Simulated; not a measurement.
**Cr3As: the effect of functional**

The system is Cr3As.

```
As Cr
1.0
     0.00000    2.88728    2.88728
     2.88728    0.00000    2.88728
     2.88728    2.88728    0.00000
As Cr
1 3
Direct
  0.00000 0.00000 0.00000
  0.50000 0.50000 0.50000
  0.75000 0.75000 0.75000
  0.25000 0.25000 0.25000
```

The cell comes from a database or a generator and needn't be the stable form of this composition.

Alike in all runs:

* Program: an electronic-structure code
* Task: band structure
* Potentials or basis: all-electron LAPW, scalar-relativistic
* Cutoff: 276 eV (chosen from the basis error)
* Basis error allowed: 0.002 eV/atom
* k mesh: 8 × 8 × 8
* Occupations: fermi-dirac, width 0.05 eV
* Spin: collinear spin, ferromagnetic start
* Starting moments: [0.0, 3.0, 3.0, 3.0] μB

Task: One run gave: pressure -3.7 GPa; moment 0.62 μB. Which functional did it use?
A. r2SCAN
B. PBEsol
C. LDA

Result: B.

```tsv
functional	pressure (GPa)	moment (μB)
PBEsol	-3.7	0.62
LDA	-12.6	0.16
r2SCAN	3.0	3.28
```

Caveats: the starting moments weren't kept (some runs); only a ferromagnetic start was run, and an antiferromagnetic order may lie lower in energy (some runs).

Wall time of the runs with 4 atoms in the input: LDA band structure, 24 s; PBEsol band structure, 28 s; r2SCAN band structure, 33 s. They ran on 4 threads of Arm Neoverse V2. This isn't a like-for-like benchmark. The hosts were shared, so the times are rough. The program was a development build.
